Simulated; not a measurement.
# NaBiF$_{6}$: input, output and frames of a trajectory

Computed with an electronic-structure code, DFT PBE, scalar-relativistic, plane waves, PAW. The runs took a 420 eV cutoff, a shifted (0.5, 0.5, 0.0 steps) 2×2×1 mesh and Fermi–Dirac smearing (0.02 eV). The mesh is coarse. Spin–orbit coupling is left out, which can shift energies with elements as heavy as these. No spin polarisation.

16 atoms, starting at 1.00 times the perfect crystal's volume (space group R-3, the cell as given, not relaxed at this level); Nosé–Hoover thermostat at 200 K, fixed cell; 59 steps of 2 fs. The run is short and not equilibrated.

The calculation finished and met its thresholds.

Command:
```bash
dft run input.yaml --threads 4 --pin off --max-ram 5120MiB --backend cpu --events-out ev --progress --plain --runs-dir out
```

Input:
```yaml
crystal:
  lattice:
    - [-2.7340006695, 4.7354280675, 0.0]
    - [-2.7340006695, -1.5784760225, -5.05333]
    - [-5.468001339, -3.156952045, 5.05333]
  atoms:
    - { symbol: Na, position: [0.5, 0.5, 0.0] }
    - { symbol: Na, position: [0.0, 0.0, 0.5] }
    - { symbol: Bi, position: [0.5, 0.5, 0.5] }
    - { symbol: Bi, position: [0.0, 0.0, 0.0] }
    - { symbol: F, position: [0.3135, 0.5275, 0.2875] }
    - { symbol: F, position: [0.8135, 0.0275, 0.7875] }
    - { symbol: F, position: [0.8945, 0.3195, 0.0795] }
    - { symbol: F, position: [0.3945, 0.8195, 0.5795] }
    - { symbol: F, position: [0.292, 0.133, 0.893] }
    - { symbol: F, position: [0.792, 0.633, 0.393] }
    - { symbol: F, position: [0.6865, 0.4725, 0.7125] }
    - { symbol: F, position: [0.1865, 0.9725, 0.2125] }
    - { symbol: F, position: [0.1055, 0.6805, 0.9205] }
    - { symbol: F, position: [0.6055, 0.1805, 0.4205] }
    - { symbol: F, position: [0.708, 0.867, 0.107] }
    - { symbol: F, position: [0.208, 0.367, 0.607] }
basis:
  ecutwfc: 420
kpoints:
  mp_grid: { grid: [2, 2, 1], shift: [0.5, 0.5, 0.0] }
hamiltonian:
  xc: pbe
scf:
  occupations: { method: fermi_dirac, width: 0.02 }
  lower_state_search: "off"
  convergence: { dr2_threshold: 1.0e-07 }
output:
  forces: true
  stress: true
md:
  timestep: 2.0
  n_steps: 59
  ensemble: nvt_nose_hoover
  temperature: 200.0
  initial_velocities: maxwell_boltzmann
  seed: 95213
```

Output (its end):
```
...
SCF converged after 7 iterations
Free energy (F): -37467.173951 eV
Harris-Foulkes:  -37467.173951 eV  (|F-HF|=1.03e-8)
Internal energy: -37467.173951 eV  (E = F + TS)
E sigma→0 (E₀):  -37467.173951 eV
Fermi energy:    1.063598 eV
--- Per-component energies (eV) ---
  E_band       = -1470.026792
  E_kinetic    = 3318.552903
  E_local      = -15066.626700  (includes V_loc(G=0)·N_el)
  E_nonlocal   = 2260.641517
  E_hartree    = 5544.793952
  E_xc         = -1323.174899
  E_vxc        = -1598.132876  (∫ρ·V_xc dr)
  E_paw        = -24280.967818  (= ΣΔE_a)
  E_vpaw       = -1474.066110  (= ΣTr[D̂ρ^β])
  E_aug_tail   = 0.024340  (compensation charges beyond the density's cutoff)
  E_ewald      = -7920.417246
  E_smearing   = -0.000000  (= −TS)
  E_closure    = -0.000000  (closes the sum)
  Σ components = -37467.173951   (vs F -37467.173951, Δ=0.00e0)
--- Forces (eV/Å), atoms counted from 1 ---
  atom   1  Na     0.32409185    -0.16629271     0.19502012
  atom   2  Na    -0.07272835    -0.32117183    -0.06491139
  atom   3  Bi     0.41261262     0.17756909     0.49310846
  atom   4  Bi    -0.41591077    -1.04164286    -0.87522764
  atom   5  F      0.52735183     0.05474924    -0.46539678
  atom   6  F      0.38162512    -0.05059486    -0.43297786
  atom   7  F      0.00755911     0.84410932     0.64239157
  atom   8  F     -0.39827695    -0.36601348    -0.34310532
  atom   9  F      0.01247856    -0.22558831    -0.23763788
  atom  10  F      0.04986057     0.32160086    -0.24504310
  atom  11  F     -0.47513786     0.00192935     0.42607758
  atom  12  F     -0.17247792     0.14418771     0.06738495
  atom  13  F      0.37964425     0.75033204     0.72094903
  atom  14  F      0.12975712     0.27773347     0.24467140
  atom  15  F     -0.52170074    -0.17628304    -0.19954958
  atom  16  F     -0.16884483    -0.22475101     0.07423766
  max |Σ_I F_I| component: 1.27e-4 eV/Å
--- Stress (GPa, compression-positive) ---
        4.811224       0.574166      -0.995815
        0.574176       4.372185       0.464078
       -0.995814       0.464077       4.838359
  P = ⅓ Tr σ = 4.6739 GPa (46.739 kbar)
--- MD trajectory: 59 steps, t = 0.0 → 118.0 fs ---
  final state: T = 175.4 K   F+E_penalty+E_count = -37467.17395130 eV   E_kin = 0.340065 eV
  conserved energy: peak-to-peak 1.211e-3 eV (7.571e-5 eV/atom) over 118.0 fs
```

Frames along the run (Å, eV/Å; dE is the potential energy from the first frame):

```xyz
16
Lattice="-2.734 4.735 0.000 -2.734 -1.578 -5.053 -5.468 -3.157 5.053" Properties=species:S:1:pos:R:3:forces:R:3 pbc="T T T" time_fs=0.00 dE_eV=0.0000 T_K=200
Na   -2.734    1.578   -2.527    0.000    0.000    0.000
Na   -2.734   -1.578    2.527    0.000    0.000    0.000
Bi   -5.468    0.000    0.000    0.000    0.000    0.000
Bi    0.000    0.000    0.000    0.000    0.000    0.000
F    -3.871   -0.256   -1.213    0.324    0.220   -0.014
F    -6.605    1.323    3.841    0.324    0.220   -0.014
F    -3.754    3.481   -1.213    0.027   -0.388   -0.013
F    -6.488   -1.255   -1.213    0.027   -0.388   -0.013
F    -6.045   -1.646    3.841   -0.354    0.173   -0.013
F    -6.045    1.511   -1.213   -0.354    0.173   -0.013
F    -7.065    0.256    1.213   -0.324   -0.220    0.014
F    -4.331   -1.323   -3.841   -0.324   -0.220    0.014
F    -7.182   -3.481    1.213   -0.027    0.388    0.013
F    -4.448    1.255    1.213   -0.027    0.388    0.013
F    -4.891    1.646   -3.841    0.354   -0.173    0.013
F    -4.891   -1.511    1.213    0.354   -0.173    0.013
16
Lattice="-2.734 4.735 0.000 -2.734 -1.578 -5.053 -5.468 -3.157 5.053" Properties=species:S:1:pos:R:3:forces:R:3 pbc="T T T" time_fs=10.00 dE_eV=0.0517 T_K=174
Na   -2.651    1.577   -2.504   -0.047   -0.013   -0.039
Na   -2.720   -1.592    2.524   -0.019   -0.001    0.021
Bi   -5.470   -0.008   -0.002   -0.065    0.103   -0.177
Bi   -0.004   -0.004    0.004    1.289    1.303    0.811
F    -3.829   -0.228   -1.225   -0.183    0.215    0.370
F    -6.604    1.373    3.801    0.089    0.236    0.276
F    -3.696    3.528   -1.197   -0.693   -1.302   -0.825
F    -6.510   -1.266   -1.237    0.323   -0.120    0.236
F    -6.086   -1.674    3.847   -0.351    0.427   -0.069
F    -6.037    1.515   -1.218   -0.312    0.049    0.065
F    -7.105    0.249    1.206    0.082   -0.293   -0.263
F    -4.336   -1.330   -3.844   -0.376   -0.199    0.098
F    -7.161   -3.440    1.239   -0.439   -0.136   -0.436
F    -4.488    1.302    1.216   -0.135    0.100   -0.178
F    -4.911    1.638   -3.864    0.484   -0.319    0.196
F    -4.907   -1.513    1.229    0.353   -0.050   -0.085
16
Lattice="-2.734 4.735 0.000 -2.734 -1.578 -5.053 -5.468 -3.157 5.053" Properties=species:S:1:pos:R:3:forces:R:3 pbc="T T T" time_fs=18.00 dE_eV=0.0366 T_K=182
Na   -2.586    1.576   -2.487   -0.143   -0.001   -0.066
Na   -2.709   -1.602    2.522   -0.025    0.023    0.026
Bi   -5.471   -0.015   -0.005   -0.076    0.270   -0.236
Bi   -0.004   -0.003    0.010    1.312    1.390    0.736
F    -3.800   -0.199   -1.223   -0.430    0.172    0.523
F    -6.598    1.422    3.779   -0.099    0.211    0.453
F    -3.673    3.522   -1.211   -0.607   -1.217   -0.741
F    -6.517   -1.281   -1.248    0.464    0.012    0.338
F    -6.132   -1.682    3.851   -0.208    0.352    0.070
F    -6.042    1.521   -1.220   -0.277   -0.099    0.136
F    -7.135    0.233    1.193    0.294   -0.320   -0.368
F    -4.353   -1.343   -3.844   -0.209   -0.218    0.026
F    -7.158   -3.410    1.245   -0.578   -0.350   -0.586
F    -4.524    1.344    1.213   -0.195   -0.126   -0.281
F    -4.909    1.621   -3.876    0.463   -0.183    0.142
F    -4.908   -1.518    1.239    0.316    0.084   -0.171
16
Lattice="-2.734 4.735 0.000 -2.734 -1.578 -5.053 -5.468 -3.157 5.053" Properties=species:S:1:pos:R:3:forces:R:3 pbc="T T T" time_fs=28.00 dE_eV=-0.0930 T_K=249
Na   -2.510    1.575   -2.469   -0.370    0.036   -0.139
Na   -2.697   -1.614    2.520   -0.022    0.077    0.017
Bi   -5.473   -0.022   -0.009   -0.034    0.505   -0.218
Bi    0.001    0.003    0.020    0.288    0.353   -0.127
F    -3.783   -0.154   -1.197   -0.434    0.078    0.458
F    -6.597    1.492    3.772   -0.204    0.120    0.502
F    -3.667    3.464   -1.258    0.119   -0.237    0.147
F    -6.505   -1.298   -1.247    0.455    0.001    0.271
F    -6.197   -1.677    3.859    0.126    0.048    0.374
F    -6.061    1.524   -1.216   -0.271   -0.223    0.147
F    -7.160    0.198    1.159    0.302   -0.299   -0.290
F    -4.383   -1.370   -3.843    0.109   -0.248   -0.129
F    -7.181   -3.388    1.227   -0.482   -0.305   -0.472
F    -4.578    1.391    1.196   -0.167   -0.280   -0.254
F    -4.887    1.592   -3.887    0.327    0.189   -0.078
F    -4.894   -1.519    1.244    0.257    0.185   -0.211
16
Lattice="-2.734 4.735 0.000 -2.734 -1.578 -5.053 -5.468 -3.157 5.053" Properties=species:S:1:pos:R:3:forces:R:3 pbc="T T T" time_fs=36.00 dE_eV=-0.1394 T_K=273
Na   -2.461    1.574   -2.458   -0.584    0.061   -0.246
Na   -2.687   -1.622    2.519   -0.017    0.122    0.007
Bi   -5.475   -0.026   -0.013   -0.016    0.633   -0.128
Bi    0.007    0.009    0.028   -0.598   -0.605   -0.715
F    -3.784   -0.115   -1.160   -0.176   -0.003    0.212
F    -6.602    1.553    3.785   -0.127    0.022    0.372
F    -3.660    3.406   -1.293    0.513    0.395    0.646
F    -6.479   -1.313   -1.237    0.329   -0.134    0.081
F    -6.246   -1.670    3.879    0.392   -0.139    0.553
F    -6.086    1.518   -1.208   -0.290   -0.227    0.068
F    -7.169    0.160    1.122    0.115   -0.251   -0.084
F    -4.404   -1.401   -3.846    0.290   -0.250   -0.191
F    -7.216   -3.382    1.195   -0.196    0.014   -0.105
F    -4.627    1.418    1.173   -0.067   -0.257   -0.103
F    -4.857    1.575   -3.897    0.217    0.432   -0.202
F    -4.873   -1.514    1.241    0.216    0.185   -0.165
16
Lattice="-2.734 4.735 0.000 -2.734 -1.578 -5.053 -5.468 -3.157 5.053" Properties=species:S:1:pos:R:3:forces:R:3 pbc="T T T" time_fs=46.00 dE_eV=-0.1417 T_K=272
Na   -2.421    1.576   -2.455   -0.716    0.070   -0.332
Na   -2.676   -1.626    2.519   -0.026    0.158    0.001
Bi   -5.477   -0.028   -0.018   -0.119    0.616    0.031
Bi    0.011    0.014    0.035   -1.328   -1.533   -1.072
F    -3.792   -0.067   -1.105    0.343   -0.063   -0.226
F    -6.613    1.629    3.816    0.144   -0.085    0.054
F    -3.628    3.352   -1.307    0.624    0.729    0.798
F    -6.432   -1.337   -1.221    0.140   -0.339   -0.207
F    -6.289   -1.668    3.928    0.461   -0.132    0.474
F    -6.131    1.501   -1.196   -0.309   -0.138   -0.100
F    -7.176    0.101    1.073   -0.211   -0.182    0.228
F    -4.417   -1.450   -3.859    0.318   -0.222   -0.128
F    -7.268   -3.371    1.153    0.244    0.575    0.513
F    -4.691    1.442    1.142    0.100   -0.074    0.176
F    -4.809    1.573   -3.918    0.153    0.501   -0.170
F    -4.837   -1.499    1.229    0.182    0.120   -0.041
16
Lattice="-2.734 4.735 0.000 -2.734 -1.578 -5.053 -5.468 -3.157 5.053" Properties=species:S:1:pos:R:3:forces:R:3 pbc="T T T" time_fs=54.00 dE_eV=-0.2007 T_K=300
Na   -2.411    1.580   -2.461   -0.653    0.053   -0.284
Na   -2.668   -1.625    2.518   -0.058    0.170    0.005
Bi   -5.479   -0.028   -0.022   -0.269    0.427    0.071
Bi    0.010    0.014    0.037   -1.219   -1.626   -0.886
F    -3.788   -0.030   -1.068    0.593   -0.057   -0.461
F    -6.618    1.687    3.843    0.348   -0.141   -0.181
F    -3.581    3.334   -1.290    0.492    0.684    0.639
F    -6.389   -1.369   -1.215    0.084   -0.365   -0.321
F    -6.307   -1.670    3.984    0.227    0.079    0.123
F    -6.177    1.482   -1.189   -0.271   -0.069   -0.207
F    -7.189    0.047    1.041   -0.323   -0.132    0.362
F    -4.417   -1.497   -3.874    0.185   -0.189    0.023
F    -7.302   -3.343    1.136    0.330    0.650    0.708
F    -4.738    1.458    1.122    0.200    0.078    0.352
F    -4.766    1.590   -3.942    0.178    0.363    0.006
F    -4.802   -1.483    1.218    0.155    0.076    0.051
16
Lattice="-2.734 4.735 0.000 -2.734 -1.578 -5.053 -5.468 -3.157 5.053" Properties=species:S:1:pos:R:3:forces:R:3 pbc="T T T" time_fs=64.00 dE_eV=-0.3325 T_K=359
Na   -2.421    1.587   -2.480   -0.503    0.012   -0.127
Na   -2.661   -1.618    2.518   -0.127    0.166    0.009
Bi   -5.483   -0.026   -0.027   -0.318    0.101   -0.069
Bi    0.005    0.007    0.036   -0.103   -0.539   -0.103
F    -3.757    0.012   -1.043    0.322   -0.011   -0.387
F    -6.608    1.753    3.869    0.315   -0.191   -0.227
F    -3.502    3.341   -1.243    0.074    0.174    0.055
F    -6.331   -1.423   -1.221    0.164   -0.105   -0.210
F    -6.320   -1.668    4.057   -0.165    0.385   -0.381
F    -6.247    1.456   -1.190   -0.105   -0.078   -0.199
F    -7.217   -0.026    1.017   -0.094   -0.046    0.265
F    -4.408   -1.564   -3.890   -0.063   -0.144    0.248
F    -7.331   -3.283    1.145    0.040    0.037    0.388
F    -4.789    1.480    1.113    0.205    0.072    0.341
F    -4.703    1.626   -3.969    0.268    0.077    0.314
F    -4.752   -1.459    1.207    0.090    0.091    0.083
16
Lattice="-2.734 4.735 0.000 -2.734 -1.578 -5.053 -5.468 -3.157 5.053" Properties=species:S:1:pos:R:3:forces:R:3 pbc="T T T" time_fs=72.00 dE_eV=-0.3209 T_K=341
Na   -2.446    1.592   -2.498   -0.425   -0.018    0.020
Na   -2.659   -1.607    2.518   -0.194    0.136   -0.007
Bi   -5.487   -0.024   -0.031   -0.202   -0.078   -0.194
Bi    0.000   -0.001    0.035    0.927    0.892    0.612
F    -3.721    0.045   -1.037   -0.169    0.016   -0.161
F    -6.589    1.798    3.882    0.056   -0.240   -0.082
F    -3.436    3.353   -1.202   -0.387   -0.551   -0.665
F    -6.279   -1.470   -1.234    0.237    0.221   -0.010
F    -6.336   -1.655    4.102   -0.282    0.358   -0.539
F    -6.306    1.432   -1.197    0.099   -0.141   -0.088
F    -7.244   -0.085    1.007    0.245    0.066    0.058
F    -4.403   -1.622   -3.894   -0.159   -0.094    0.326
F    -7.351   -3.233    1.167   -0.183   -0.546    0.034
F    -4.821    1.501    1.118    0.131   -0.102    0.162
F    -4.644    1.657   -3.980    0.295   -0.053    0.483
F    -4.709   -1.437    1.201    0.010    0.135    0.050
16
Lattice="-2.734 4.735 0.000 -2.734 -1.578 -5.053 -5.468 -3.157 5.053" Properties=species:S:1:pos:R:3:forces:R:3 pbc="T T T" time_fs=82.00 dE_eV=-0.2322 T_K=279
Na   -2.491    1.598   -2.520   -0.371   -0.042    0.184
Na   -2.663   -1.589    2.518   -0.266    0.033   -0.058
Bi   -5.493   -0.022   -0.037    0.053   -0.134   -0.216
Bi   -0.002   -0.006    0.036    1.375    1.926    0.948
F    -3.686    0.086   -1.036   -0.635    0.014    0.055
F    -6.565    1.841    3.895   -0.291   -0.305    0.113
F    -3.374    3.343   -1.184   -0.625   -0.921   -1.023
F    -6.206   -1.516   -1.250    0.205    0.521    0.193
F    -6.366   -1.624    4.135   -0.122   -0.089   -0.399
F    -6.372    1.396   -1.210    0.326   -0.182    0.053
F    -7.264   -0.154    0.998    0.545    0.213   -0.155
F    -4.403   -1.697   -3.886    0.003    0.018    0.171
F    -7.384   -3.197    1.195   -0.254   -0.937   -0.218
F    -4.855    1.520    1.131    0.034   -0.329   -0.076
F    -4.560    1.695   -3.972    0.118    0.064    0.422
F    -4.656   -1.404    1.196   -0.093    0.150    0.007
16
Lattice="-2.734 4.735 0.000 -2.734 -1.578 -5.053 -5.468 -3.157 5.053" Properties=species:S:1:pos:R:3:forces:R:3 pbc="T T T" time_fs=90.00 dE_eV=-0.2496 T_K=274
Na   -2.537    1.602   -2.531   -0.294   -0.071    0.246
Na   -2.675   -1.574    2.516   -0.300   -0.106   -0.092
Bi   -5.498   -0.020   -0.043    0.322   -0.076   -0.126
Bi    0.000   -0.004    0.040    0.961    1.425    0.496
F    -3.680    0.119   -1.034   -0.731   -0.005    0.094
F    -6.556    1.865    3.908   -0.402   -0.322    0.149
F    -3.346    3.304   -1.204   -0.392   -0.283   -0.452
F    -6.142   -1.535   -1.255    0.075    0.544    0.218
F    -6.394   -1.602    4.146    0.073   -0.485   -0.223
F    -6.413    1.362   -1.219    0.390   -0.121    0.068
F    -7.262   -0.200    0.986    0.539    0.263   -0.173
F    -4.403   -1.755   -3.874    0.253    0.142   -0.073
F    -7.419   -3.201    1.210   -0.177   -0.884   -0.197
F    -4.880    1.524    1.139   -0.003   -0.371   -0.146
F    -4.490    1.726   -3.951   -0.166    0.253    0.198
F    -4.618   -1.373    1.192   -0.148    0.098    0.011
16
Lattice="-2.734 4.735 0.000 -2.734 -1.578 -5.053 -5.468 -3.157 5.053" Properties=species:S:1:pos:R:3:forces:R:3 pbc="T T T" time_fs=100.00 dE_eV=-0.2571 T_K=258
Na   -2.604    1.603   -2.537   -0.083   -0.150    0.215
Na   -2.700   -1.560    2.510   -0.293   -0.277   -0.090
Bi   -5.501   -0.019   -0.049    0.672    0.076    0.101
Bi    0.007    0.003    0.047    0.146    0.082   -0.291
F    -3.704    0.158   -1.028   -0.468   -0.013   -0.037
F    -6.561    1.879    3.930   -0.233   -0.263   -0.013
F    -3.329    3.248   -1.245   -0.083    0.688    0.417
F    -6.061   -1.534   -1.254   -0.155    0.233    0.017
F    -6.425   -1.597    4.149    0.206   -0.710   -0.106
F    -6.446    1.316   -1.227    0.283    0.083   -0.074
F    -7.236   -0.245    0.965    0.177    0.194    0.045
F    -4.392   -1.819   -3.862    0.414    0.260   -0.274
F    -7.467   -3.243    1.221    0.064   -0.308    0.168
F    -4.910    1.513    1.143    0.018   -0.195   -0.043
F    -4.413    1.776   -3.918   -0.502    0.338   -0.101
F    -4.579   -1.332    1.188   -0.163   -0.038    0.067
16
Lattice="-2.734 4.735 0.000 -2.734 -1.578 -5.053 -5.468 -3.157 5.053" Properties=species:S:1:pos:R:3:forces:R:3 pbc="T T T" time_fs=108.00 dE_eV=-0.1893 T_K=210
Na   -2.658    1.600   -2.534    0.133   -0.209    0.180
Na   -2.728   -1.557    2.503   -0.229   -0.339   -0.074
Bi   -5.502   -0.018   -0.054    0.775    0.196    0.332
Bi    0.013    0.010    0.051   -0.386   -0.861   -0.783
F    -3.740    0.188   -1.025   -0.007    0.013   -0.254
F    -6.574    1.880    3.947    0.080   -0.165   -0.248
F    -3.320    3.226   -1.264    0.016    1.049    0.756
F    -6.004   -1.525   -1.252   -0.321   -0.161   -0.243
F    -6.442   -1.618    4.147    0.180   -0.619   -0.120
F    -6.461    1.283   -1.236    0.128    0.266   -0.226
F    -7.209   -0.273    0.950   -0.247    0.081    0.305
F    -4.369   -1.859   -3.862    0.278    0.256   -0.224
F    -7.503   -3.287    1.235    0.311    0.382    0.609
F    -4.932    1.498    1.144    0.073    0.058    0.123
F    -4.371    1.825   -3.895   -0.633    0.207   -0.243
F    -4.554   -1.300    1.188   -0.151   -0.154    0.111
16
Lattice="-2.734 4.735 0.000 -2.734 -1.578 -5.053 -5.468 -3.157 5.053" Properties=species:S:1:pos:R:3:forces:R:3 pbc="T T T" time_fs=118.00 dE_eV=-0.1481 T_K=175
Na   -2.718    1.588   -2.525    0.324   -0.166    0.195
Na   -2.770   -1.565    2.492   -0.073   -0.321   -0.065
Bi   -5.500   -0.016   -0.059    0.413    0.178    0.493
Bi    0.018    0.014    0.053   -0.416   -1.042   -0.875
F    -3.782    0.225   -1.033    0.527    0.055   -0.465
F    -6.585    1.875    3.955    0.382   -0.051   -0.433
F    -3.308    3.245   -1.255    0.008    0.844    0.642
F    -5.949   -1.521   -1.260   -0.398   -0.366   -0.343
F    -6.455   -1.669    4.139    0.012   -0.226   -0.238
F    -6.474    1.255   -1.256    0.050    0.322   -0.245
F    -7.189   -0.303    0.945   -0.475    0.002    0.426
F    -4.330   -1.897   -3.871   -0.172    0.144    0.067
F    -7.533   -3.323    1.279    0.380    0.750    0.721
F    -4.956    1.482    1.152    0.130    0.278    0.245
F    -4.348    1.893   -3.877   -0.522   -0.176   -0.200
F    -4.531   -1.270    1.192   -0.169   -0.225    0.074
```

Wall-clock times with 16 atoms in the input: PBE single point, 2.7 s; PBE dynamics run, 67 s. They ran on 4 threads (processor not recorded). Each time covers all that its run computed. The program was a development build.
